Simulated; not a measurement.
Geometry optimisation: input, command and trajectory.

```yaml
crystal:
  lattice:
    - [8.958139, 0.0, 0.0]
    - [0.0, 2.860253, 0.0]
    - [0.0, 0.0, 4.918236]
  atoms:
    - { symbol: Si, position: [0.75, 0.5, 0.877859] }
    - { symbol: Si, position: [0.25, 0.5, 0.122141] }
    - { symbol: Cu, position: [0.5, 0.0, 0.5], spin: 0.72 }
    - { symbol: Cu, position: [0.0, 0.0, 0.5], spin: 0.72 }
    - { symbol: O, position: [0.597254, 0.5, 0.695657], spin: 0.14 }
    - { symbol: O, position: [0.402746, 0.5, 0.304343], spin: 0.14 }
    - { symbol: O, position: [0.902746, 0.5, 0.695657], spin: 0.14 }
    - { symbol: O, position: [0.097254, 0.5, 0.304343], spin: 0.14 }
    - { symbol: O, position: [0.25, 0.0, 0.945232] }
    - { symbol: O, position: [0.75, 0.0, 0.054768] }
basis:
  ecutwfc: 420
kpoints:
  mp_grid: { grid: [4, 12, 8] }
hamiltonian:
  xc: pbe
  dispersion: d3bj
scf:
  occupations: { method: gaussian, width: 0.02 }
output:
  forces: true
  stress: true
  eigenvalues: true
  populations: true
magnetization:
  spin_polarized: true
relax:
  adjacent_minimum: "off"
  f_tol: 0.005
  max_steps: 80
  cell: { stress_tol: 0.05 }
```

```bash
dft run input.yaml --threads 2 --pin off --max-ram 5120MiB --backend cpu --events-out ev --progress --plain --runs-dir out
```

All numbers below come from an electronic-structure code, DFT PBE+D3(BJ), scalar-relativistic, plane waves, PAW.

Of 10 frames 10 are shown, positions in Å and forces in eV/Å; the SCF threshold varies from step to step. Steps run on the plane waves of an earlier cell, with a Pulay correction in the pressure. The basis is chosen afresh for the last frame, the zero of the energies, and at times for earlier ones too; energy and pressure step there, also at an unchanged geometry. Here that happened at step 8 (2 meV/atom, -0.4 GPa); the frames before carry an error of that size.

```xyz
10
Lattice="8.9581 0.0000 0.0000 0.0000 2.8603 0.0000 0.0000 0.0000 4.9182" Properties=species:S:1:pos:R:3:forces:R:3 pbc="T T T" step=1 free_energy_over_end_meV_per_atom=6.71 pressure_GPa=-2.16
Si    6.7186    1.4301    4.3175    0.0000    0.0000   -0.0221
Si    2.2395    1.4301    0.6007    0.0000    0.0000    0.0221
Cu    4.4791    0.0000    2.4591    0.0000    0.0000    0.0000
Cu    0.0000    0.0000    2.4591    0.0000    0.0000    0.0000
O     5.3503    1.4301    3.4214    0.0124    0.0000   -0.0091
O     3.6079    1.4301    1.4968   -0.0124    0.0000    0.0091
O     8.0869    1.4301    3.4214   -0.0124    0.0000   -0.0091
O     0.8712    1.4301    1.4968    0.0124    0.0000    0.0091
O     2.2395    0.0000    4.6489    0.0000    0.0000    0.0172
O     6.7186    0.0000    0.2694    0.0000    0.0000   -0.0172
10
Lattice="8.8629 0.0000 0.0000 0.0000 2.8545 0.0000 0.0000 0.0000 4.6916" Properties=species:S:1:pos:R:3:forces:R:3 pbc="T T T" step=2 free_energy_over_end_meV_per_atom=-1.11 pressure_GPa=-0.39
Si    6.6472    1.4272    4.2172    0.0000    0.0000   -0.1913
Si    2.2157    1.4272    0.4744    0.0000    0.0000    0.1913
Cu    4.4315    0.0000    2.3458    0.0000    0.0000    0.0000
Cu    0.0000    0.0000    2.3458    0.0000    0.0000    0.0000
O     5.2839    1.4272    3.3193    0.0418    0.0000    0.0438
O     3.5790    1.4272    1.3723   -0.0418    0.0000   -0.0438
O     8.0105    1.4272    3.3193   -0.0418    0.0000    0.0438
O     0.8525    1.4272    1.3723    0.0418    0.0000   -0.0438
O     2.2157    0.0000    4.2966    0.0000    0.0000   -0.0904
O     6.6472    0.0000    0.3950    0.0000    0.0000    0.0904
10
Lattice="8.8263 0.0000 0.0000 0.0000 2.8535 0.0000 0.0000 0.0000 4.6829" Properties=species:S:1:pos:R:3:forces:R:3 pbc="T T T" step=3 free_energy_over_end_meV_per_atom=-1.60 pressure_GPa=0.06
Si    6.6197    1.4267    4.2158    0.0000    0.0000   -0.0982
Si    2.2066    1.4267    0.4672    0.0000    0.0000    0.0982
Cu    4.4132    0.0000    2.3415    0.0000    0.0000    0.0000
Cu    0.0000    0.0000    2.3415    0.0000    0.0000    0.0000
O     5.2587    1.4267    3.3190    0.0038    0.0000    0.0245
O     3.5677    1.4267    1.3639   -0.0038    0.0000   -0.0245
O     7.9808    1.4267    3.3190   -0.0038    0.0000    0.0245
O     0.8455    1.4267    1.3639    0.0038    0.0000   -0.0245
O     2.2066    0.0000    4.2787    0.0000    0.0000   -0.0748
O     6.6197    0.0000    0.4042    0.0000    0.0000    0.0748
10
Lattice="8.7736 0.0000 0.0000 0.0000 2.8523 0.0000 0.0000 0.0000 4.7046" Properties=species:S:1:pos:R:3:forces:R:3 pbc="T T T" step=4 free_energy_over_end_meV_per_atom=-1.85 pressure_GPa=0.18
Si    6.5802    1.4261    4.2366    0.0000    0.0000    0.0144
Si    2.1934    1.4261    0.4680    0.0000    0.0000   -0.0144
Cu    4.3868    0.0000    2.3523    0.0000    0.0000    0.0000
Cu    0.0000    0.0000    2.3523    0.0000    0.0000    0.0000
O     5.2207    1.4261    3.3404   -0.0291    0.0000   -0.0008
O     3.5529    1.4261    1.3643    0.0291    0.0000    0.0008
O     7.9397    1.4261    3.3404    0.0291    0.0000   -0.0008
O     0.8339    1.4261    1.3643   -0.0291    0.0000    0.0008
O     2.1934    0.0000    4.2972    0.0000    0.0000   -0.0228
O     6.5802    0.0000    0.4074    0.0000    0.0000    0.0228
10
Lattice="8.7020 0.0000 0.0000 0.0000 2.8499 0.0000 0.0000 0.0000 4.7354" Properties=species:S:1:pos:R:3:forces:R:3 pbc="T T T" step=5 free_energy_over_end_meV_per_atom=-2.08 pressure_GPa=0.07
Si    6.5265    1.4250    4.2712    0.0000    0.0000    0.0469
Si    2.1755    1.4250    0.4642    0.0000    0.0000   -0.0469
Cu    4.3510    0.0000    2.3677    0.0000    0.0000    0.0000
Cu    0.0000    0.0000    2.3677    0.0000    0.0000    0.0000
O     5.1671    1.4250    3.3736   -0.0168    0.0000   -0.0096
O     3.5350    1.4250    1.3617    0.0168    0.0000    0.0096
O     7.8860    1.4250    3.3736    0.0168    0.0000   -0.0096
O     0.8160    1.4250    1.3617   -0.0168    0.0000    0.0096
O     2.1755    0.0000    4.3200    0.0000    0.0000    0.0282
O     6.5265    0.0000    0.4154    0.0000    0.0000   -0.0282
10
Lattice="8.6673 0.0000 0.0000 0.0000 2.8525 0.0000 0.0000 0.0000 4.7564" Properties=species:S:1:pos:R:3:forces:R:3 pbc="T T T" step=6 free_energy_over_end_meV_per_atom=-2.03 pressure_GPa=-0.02
Si    6.5005    1.4263    4.2898    0.0000    0.0000   -0.0294
Si    2.1668    1.4263    0.4666    0.0000    0.0000    0.0294
Cu    4.3337    0.0000    2.3782    0.0000    0.0000    0.0000
Cu    0.0000    0.0000    2.3782    0.0000    0.0000    0.0000
O     5.1419    1.4263    3.3888   -0.0004    0.0000    0.0140
O     3.5254    1.4263    1.3676    0.0004    0.0000   -0.0140
O     7.8590    1.4263    3.3888    0.0004    0.0000    0.0140
O     0.8083    1.4263    1.3676   -0.0004    0.0000   -0.0140
O     2.1668    0.0000    4.3473    0.0000    0.0000   -0.0117
O     6.5005    0.0000    0.4091    0.0000    0.0000    0.0117
10
Lattice="8.6759 0.0000 0.0000 0.0000 2.8507 0.0000 0.0000 0.0000 4.7553" Properties=species:S:1:pos:R:3:forces:R:3 pbc="T T T" step=7 free_energy_over_end_meV_per_atom=-2.04 pressure_GPa=0.01
Si    6.5069    1.4254    4.2877    0.0000    0.0000   -0.0004
Si    2.1690    1.4254    0.4676    0.0000    0.0000    0.0004
Cu    4.3380    0.0000    2.3776    0.0000    0.0000    0.0000
Cu    0.0000    0.0000    2.3776    0.0000    0.0000    0.0000
O     5.1472    1.4254    3.3888    0.0007    0.0000   -0.0002
O     3.5288    1.4254    1.3664   -0.0007    0.0000    0.0002
O     7.8667    1.4254    3.3888   -0.0007    0.0000   -0.0002
O     0.8092    1.4254    1.3664    0.0007    0.0000    0.0002
O     2.1690    0.0000    4.3456    0.0000    0.0000   -0.0015
O     6.5069    0.0000    0.4097    0.0000    0.0000    0.0015
10
Lattice="8.6759 0.0000 0.0000 0.0000 2.8507 0.0000 0.0000 0.0000 4.7553" Properties=species:S:1:pos:R:3:forces:R:3 pbc="T T T" step=8 free_energy_over_end_meV_per_atom=0.16 pressure_GPa=-0.35
Si    6.5069    1.4254    4.2877    0.0000    0.0000   -0.0008
Si    2.1690    1.4254    0.4676    0.0000    0.0000    0.0008
Cu    4.3380    0.0000    2.3776    0.0000    0.0000    0.0000
Cu    0.0000    0.0000    2.3776    0.0000    0.0000    0.0000
O     5.1472    1.4254    3.3888    0.0000    0.0000   -0.0012
O     3.5288    1.4254    1.3664    0.0000    0.0000    0.0012
O     7.8667    1.4254    3.3888    0.0000    0.0000   -0.0012
O     0.8092    1.4254    1.3664    0.0000    0.0000    0.0012
O     2.1690    0.0000    4.3456    0.0000    0.0000   -0.0022
O     6.5069    0.0000    0.4097    0.0000    0.0000    0.0022
10
Lattice="8.6403 0.0000 0.0000 0.0000 2.8503 0.0000 0.0000 0.0000 4.7312" Properties=species:S:1:pos:R:3:forces:R:3 pbc="T T T" step=9 free_energy_over_end_meV_per_atom=-0.41 pressure_GPa=0.01
Si    6.4802    1.4252    4.2807    0.0000    0.0000    0.0022
Si    2.1601    1.4252    0.4504    0.0000    0.0000   -0.0022
Cu    4.3202    0.0000    2.3656    0.0000    0.0000    0.0000
Cu    0.0000    0.0000    2.3656    0.0000    0.0000    0.0000
O     5.1219    1.4252    3.3814   -0.0013    0.0000    0.0005
O     3.5184    1.4252    1.3498    0.0013    0.0000   -0.0005
O     7.8386    1.4252    3.3814    0.0013    0.0000    0.0005
O     0.8017    1.4252    1.3498   -0.0013    0.0000   -0.0005
O     2.1601    0.0000    4.3038    0.0000    0.0000   -0.0027
O     6.4802    0.0000    0.4274    0.0000    0.0000    0.0027
10
Lattice="8.6403 0.0000 0.0000 0.0000 2.8503 0.0000 0.0000 0.0000 4.7312" Properties=species:S:1:pos:R:3:forces:R:3 pbc="T T T" step=10 free_energy_over_end_meV_per_atom=0.00 pressure_GPa=-0.03
Si    6.4802    1.4252    4.2807    0.0000    0.0000    0.0021
Si    2.1601    1.4252    0.4504    0.0000    0.0000   -0.0021
Cu    4.3202    0.0000    2.3656    0.0000    0.0000    0.0000
Cu    0.0000    0.0000    2.3656    0.0000    0.0000    0.0000
O     5.1219    1.4252    3.3814   -0.0014    0.0000    0.0003
O     3.5184    1.4252    1.3498    0.0014    0.0000   -0.0003
O     7.8386    1.4252    3.3814    0.0014    0.0000    0.0003
O     0.8017    1.4252    1.3498   -0.0014    0.0000   -0.0003
O     2.1601    0.0000    4.3038    0.0000    0.0000   -0.0031
O     6.4802    0.0000    0.4274    0.0000    0.0000    0.0031
```

The run took 9.2 min on 2 threads of Arm Neoverse V2, with other jobs on the host, peak memory 1.1 GiB.